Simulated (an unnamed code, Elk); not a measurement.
# LaBi by two all-electron programs

```yaml
crystal:
  lattice:
    - [0.00000, 3.28250, 3.28250]
    - [3.28250, 0.00000, 3.28250]
    - [3.28250, 3.28250, 0.00000]
  atoms:
    - { symbol: La, position: [0.00000, 0.00000, 0.00000] }
    - { symbol: Bi, position: [0.50000, 0.50000, 0.50000] }
```

Atoms are numbered in the order listed.

The cell is COD entry 9008657, as deposited and not checked against the literature; nothing was relaxed. It differs from other determinations.

Spin–orbit coupling is left out, though it moves levels of the heavy atoms by tenths of an eV or more.

Levels of theory: DFT, PBE, all-electron LAPW, scalar-relativistic (unnamed code); DFT, PBE, all-electron APW+lo, Dirac cores, scalar-relativistic bands (Elk 11.2.3 with local patches).

For LAPW: a Γ-centred 10×10×10 k mesh, Fermi–Dirac smearing of 0.03 eV, basis error target 0.25 meV/atom, no spin polarisation. Elk uses a Γ-centred 8×8×8 k mesh, Fermi–Dirac smearing of 0.0816 eV, R·Kmax = 8 on the mean sphere radius, lmax = 10; local orbitals for empty d or f shells were added to the species files.

Levels are in eV from the Fermi level of each run, named by the unnamed code's filling and matched by band index.

| quantity | unnamed code | Elk | difference |
| --- | --- | --- | --- |
| third level below zero at K (0.375, 0.375, 0.750) | -1.918 | -1.904 | +0.014 |
| highest filled level at K (0.375, 0.375, 0.750) | -1.029 | -1.016 | +0.013 |
| lowest empty level at K (0.375, 0.375, 0.750) | 0.949 | 0.967 | +0.018 |
| third empty level at K (0.375, 0.375, 0.750) | 1.877 | 1.909 | +0.032 |
| third level below zero at Γ (0.000, 0.000, 0.000) | -16.368 | -16.348 | +0.020 |
| highest filled level at Γ (0.000, 0.000, 0.000) | -10.481 | -10.481 | 0.000 |
| lowest empty level at Γ (0.000, 0.000, 0.000) | 0.228 | 0.247 | +0.019 |
| third level below zero at X (0.500, 0.000, 0.500) | -0.298 | -0.282 | +0.016 |
| highest filled level at X (0.500, 0.000, 0.500) | -0.267 | -0.253 | +0.014 |
| lowest empty level at X (0.500, 0.000, 0.500) | 1.897 | 1.918 | +0.021 |
| third empty level at X (0.500, 0.000, 0.500) | 1.970 | 2.011 | +0.041 |

(1) How closely do the listed levels (all under 8 eV) agree, and where least?

## Answers

(1) On average within 19 meV; the largest difference is 41 meV, for the third empty level at X (0.500, 0.000, 0.500). Mesh, smearing or basis can differ between the runs, so the differences give a measure of numerical error and don't rank the programs.

Wall-clock times with 2 atoms in the input: unnamed code, 28 s on one thread (processor not recorded). The unnamed code was a development build.
